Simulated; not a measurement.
InP: the effect of functional

The system is InP.

```
CELL_PARAMETERS angstrom
0.00000 2.71231 2.71231
2.71231 0.00000 2.71231
2.71231 2.71231 0.00000
ATOMIC_POSITIONS crystal
In 0.00000 0.00000 0.00000
P 0.50000 0.50000 0.50000
```

Measurements of this composition are mostly on another form, of space group No. 216.

The cell isn't the ideal one: volume scaled by 0.94.

Alike in all runs:

* Program: an electronic-structure code
* Task: single point
* Potentials or basis: all-electron LAPW, scalar-relativistic
* Basis error allowed: 0.001 eV/atom
* k mesh: 8 × 8 × 8
* Occupations: fermi-dirac, width 0.05 eV
* Spin: no spin polarisation

Question: One run gave: pressure 3.4 GPa. Which functional did it use?
A. r2SCAN
B. PBEsol
C. LDA

Answer: A.

| functional | cutoff | pressure (GPa) |
| --- | --- | --- |
| LDA | 206 eV (chosen from the basis error) | -0.5 |
| PBEsol | 206 eV (chosen from the basis error) | 1.6 |
| r2SCAN | 205 eV (chosen from the basis error) | 3.4 |

Runs at the PBE level aren't shown here.

Wall-clock times with 2 atoms in the input: LDA single point, 7 s; PBEsol single point, 12 s; r2SCAN single point, 12 s. They ran on one thread of AMD EPYC 7R43 (Zen 3). This isn't a like-for-like benchmark. The hosts were shared with other jobs. The program was a development build.
